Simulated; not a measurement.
# An input for K2Pb3C3O9F2

```yaml
crystal:
  lattice:
    - [5.3760885279, 0.0, 0.0]
    - [-2.6880442639, 4.6558292381, 0.0]
    - [0.0, 0.0, 23.620873]
  atoms:
    - { symbol: K, position: [0.3333333333, 0.6666666667, 0.846774] }
    - { symbol: K, position: [0.6666666667, 0.3333333333, 0.153226] }
    - { symbol: K, position: [0.6666666667, 0.3333333333, 0.346774] }
    - { symbol: K, position: [0.3333333333, 0.6666666667, 0.653226] }
    - { symbol: Pb, position: [0.6666666667, 0.3333333333, 0.75] }
    - { symbol: Pb, position: [0.3333333333, 0.6666666667, 0.25] }
    - { symbol: Pb, position: [0.6666666667, 0.3333333333, 0.951916] }
    - { symbol: Pb, position: [0.3333333333, 0.6666666667, 0.048084] }
    - { symbol: Pb, position: [0.3333333333, 0.6666666667, 0.451916] }
    - { symbol: Pb, position: [0.6666666667, 0.3333333333, 0.548084] }
    - { symbol: C, position: [0.0, 0.0, 0.934843] }
    - { symbol: C, position: [0.0, 0.0, 0.065157] }
    - { symbol: C, position: [0.0, 0.0, 0.434843] }
    - { symbol: C, position: [0.0, 0.0, 0.565157] }
    - { symbol: C, position: [0.0, 0.0, 0.75] }
    - { symbol: C, position: [0.0, 0.0, 0.25] }
    - { symbol: O, position: [0.72001899, 0.860009495, 0.935111] }
    - { symbol: O, position: [0.139990505, 0.860009495, 0.935111] }
    - { symbol: O, position: [0.139990505, 0.27998101, 0.935111] }
    - { symbol: O, position: [0.27998101, 0.139990505, 0.064889] }
    - { symbol: O, position: [0.860009495, 0.139990505, 0.064889] }
    - { symbol: O, position: [0.860009495, 0.72001899, 0.064889] }
    - { symbol: O, position: [0.27998101, 0.139990505, 0.435111] }
    - { symbol: O, position: [0.860009495, 0.139990505, 0.435111] }
    - { symbol: O, position: [0.860009495, 0.72001899, 0.435111] }
    - { symbol: O, position: [0.72001899, 0.860009495, 0.564889] }
    - { symbol: O, position: [0.139990505, 0.860009495, 0.564889] }
    - { symbol: O, position: [0.139990505, 0.27998101, 0.564889] }
    - { symbol: O, position: [0.72015599, 0.860077995, 0.75] }
    - { symbol: O, position: [0.139922005, 0.860077995, 0.75] }
    - { symbol: O, position: [0.139922005, 0.27984401, 0.75] }
    - { symbol: O, position: [0.27984401, 0.139922005, 0.25] }
    - { symbol: O, position: [0.860077995, 0.139922005, 0.25] }
    - { symbol: O, position: [0.860077995, 0.72015599, 0.25] }
    - { symbol: F, position: [0.6666666667, 0.3333333333, 0.854182] }
    - { symbol: F, position: [0.3333333333, 0.6666666667, 0.145818] }
    - { symbol: F, position: [0.3333333333, 0.6666666667, 0.354182] }
    - { symbol: F, position: [0.6666666667, 0.3333333333, 0.645818] }
kpoints:
  mp_grid: { grid: [5, 5, 1] }
scf:
  occupations: { method: fermi_dirac, width: 0.02 }
  conv_thr: 400
  max_iter: 60
hamiltonian:
  xc: pbe
  pseudopotentials: { kind: paw }
output:
  forces: true
  stress: true
  populations: true
  efg:
    quadrupole_moments_barn: { K: 0.0603, O: -0.02558 }
    contact_densities: true
```

```sh
dft run input.yaml --threads 1 --pin off --max-ram 3072MiB --backend cpu --events-out ev --progress --plain --runs-dir out
```

(1) Does this calculation finish, and if not, why?

## Answers

(1) The program refused the input. The input holds a keyword of another program. The program says:

```
Error: YAML parse error: error: line 49 column 3: unknown field `conv_thr`, expected one of max_iter, algorithm, n_extra_bands, self_checks, convergence, lower_state_search, omitted_lower_state_checks, lower_solution_reach, mixing, occupations, eigensolver, initial_density, exx
  --> <input>:49:3
   |
47 | scf:
48 |   occupations: { method: fermi_dirac, width: 0.02 }
49 |   conv_thr: 400
   |   ^ unknown field `conv_thr`, expected one of max_iter, algorithm, n_extra_bands, self_checks, convergence, lower_state_search, omitted_lower_state_checks, lower_solution_reach, mixing, occupations, eigensolver, initial_density, exx
50 |   max_iter: 60
51 | hamiltonian:
   |
```

Against a sound input the change was `scf.conv_thr`: not typed → 400; `scf.max_iter`: not typed → 60.

With the sound settings the run converges and gives V_zz (10²¹ V/m²) K -1.93 (η 0.00), Pb5 8.55 (η 0.00), Pb7 -1.12 (η 0.00), C11 2.48 (η 0.00), C15 2.61 (η 0.00), O17 10.82 (η 0.63), among others; a site carries the number of its first atom in the input. The largest force is 0.4 eV/Å, so the atoms aren't at the calculated equilibrium and relaxing them would move these values. Spin–orbit coupling is left out, which by the program's warning shifts gradients at and beside heavy atoms such as Pb by some per cent, and by up to a factor of two.
